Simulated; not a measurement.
Method: DFT PBE, scalar-relativistic, plane waves, PAW. Settings: cutoff 420 eV, Γ-centred meshes spaced at most about 0.3 Å⁻¹, and about 0.25 Å⁻¹ or finer for metals (2π included), Gaussian smearing. No spin polarisation.

Temperature and zero-point effects are left out.

**Question.** Order these relaxed structures of PbO by energy, lowest first, with the energy over the lowest of them.
A.

```
CELL_PARAMETERS angstrom
3.56540 0.00000 0.00000
0.00000 3.56540 0.00000
0.00000 0.00000 6.62064
ATOMIC_POSITIONS crystal
Pb 0.50000 0.00000 0.00000
Pb 0.00000 0.50000 0.50000
O 0.00000 0.00000 0.25000
O 0.00000 0.00000 0.75000
```

B.

```
CELL_PARAMETERS angstrom
3.06529 -5.28713 0.00000
3.06529 5.28713 0.00000
0.00000 0.00000 8.28602
ATOMIC_POSITIONS crystal
Pb 0.84920 0.15080 0.50000
Pb 0.15080 0.84920 0.50000
O 0.00000 0.00000 0.32934
O 0.00000 0.00000 0.67066
```

C.

```
CELL_PARAMETERS angstrom
6.38765 0.00000 0.00000
0.00000 5.81321 0.00000
0.00000 0.00000 4.80309
ATOMIC_POSITIONS crystal
Pb 0.21189 0.97881 0.25000
Pb 0.78811 0.02119 0.75000
Pb 0.21189 0.52119 0.75000
Pb 0.78811 0.47881 0.25000
O 0.87512 0.09716 0.25000
O 0.12488 0.90284 0.75000
O 0.87512 0.40284 0.75000
O 0.12488 0.59716 0.25000
```

D.

```
CELL_PARAMETERS angstrom
-5.82098 5.82098 1.96160
5.82098 -5.82098 1.96160
5.82098 5.82098 -1.96160
ATOMIC_POSITIONS crystal
Pb 0.25340 0.12500 0.62840
Pb 0.49660 0.62500 0.37160
Pb 0.87500 0.50340 0.12840
Pb 0.37500 0.74660 0.87160
O 0.87500 0.76807 0.39307
O 0.37500 0.48193 0.60693
O 0.23193 0.62500 0.10693
O 0.51807 0.12500 0.89307
```

**Answer.** C (0 meV/atom), A (374 meV/atom), D (409 meV/atom), B (589 meV/atom). Forms: C Pbcm; A P4_2/mmc; D I-42d; B Cmmm. Counting O atoms around Pb (those within 1.25 times the shortest such distance or 1.15 times the sum of covalent radii; a plus sign parts nearer from farther groups): C has Pb 2+2; A has Pb 4; D has Pb 2; B has Pb 2. Origin: A, B and D, invented; C, reached from a cell as deposited in COD, among other starts. The lowest form computed isn't among them: it has the litharge type, space group P4/nmm (No. 129), 23.0 Å³/atom, is reached from a measured cell (COD) and lies 17 meV/atom below the best shown.

No dispersion correction is applied, so the spacing and binding between layers, chains or molecules are poorly described (Pbcm, I-42d, Cmmm), and this can change margins and order among such cells. Spin–orbit coupling, which can matter for Pb, is left out. Cells relaxed within their symmetry can be saddle points. Some types were kept out of the candidates beforehand, so the set may lack a known form.
